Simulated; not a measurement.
**ZrO$_{2}$ under strain**

All numbers below come from DFT PBE, scalar-relativistic, plane waves, PAW. (420 eV cutoff, 6×6×6 k-mesh, Gaussian smearing of 0.02 eV, no spin polarisation)

The relaxed crystal:

```
CELL_PARAMETERS angstrom
2.55791 2.55791 0.00000
-2.55791 2.55791 0.00000
0.00000 0.00000 5.11583
ATOMIC_POSITIONS crystal
Zr 0.00000 0.00000 0.00000
Zr 0.50000 0.50000 0.50000
O 0.00000 0.50000 0.75000
O 0.50000 0.00000 0.75000
O 0.50000 0.00000 0.25000
O 0.00000 0.50000 0.25000
```

Deformation: shear that moves c along a by the strain times its height over the a-b plane, the cell held and the atoms relaxed, all within the symmetry that the strain leaves. Energies are extrapolated to zero smearing. Gaps are Kohn–Sham gaps over the whole zone.

```
strain (%)  ΔE (meV/atom) a (Å) b (Å) c (Å) gap (eV)
      +0.0            0.0  3.617  3.617  5.116      3.32
      +1.5            0.5  3.617  3.617  5.116      3.32
      +3.0            1.9  3.617  3.617  5.118      3.32
      +4.5            4.3  3.617  3.617  5.121      3.32
      +6.0            7.7  3.617  3.617  5.125      3.32
      +9.0           17.3  3.617  3.617  5.137      3.33
```

Problem. What stiffness (1/V) d²E/dε² at zero strain does a cubic fit over all points give?

Solution. A cubic fit gives (1/V) d²E/dε² = 61 GPa at zero strain (the shear constant for this plane and direction).

This fluorite-type form isn't the usual stable structure of the compound.

Run times: 12 of the runs behind this (inputs of 6 atoms) took 5 to 38 s of wall time each (median 30 s), on one thread of Intel Xeon Platinum 8259CL (Skylake/Cascade Lake). For example: PBE single point, 5 s; PBE relaxation (5 runs), 28 to 33 s each. The times give a sense of scale, and aren't a controlled comparison. The hosts were shared, and the program was a development build.
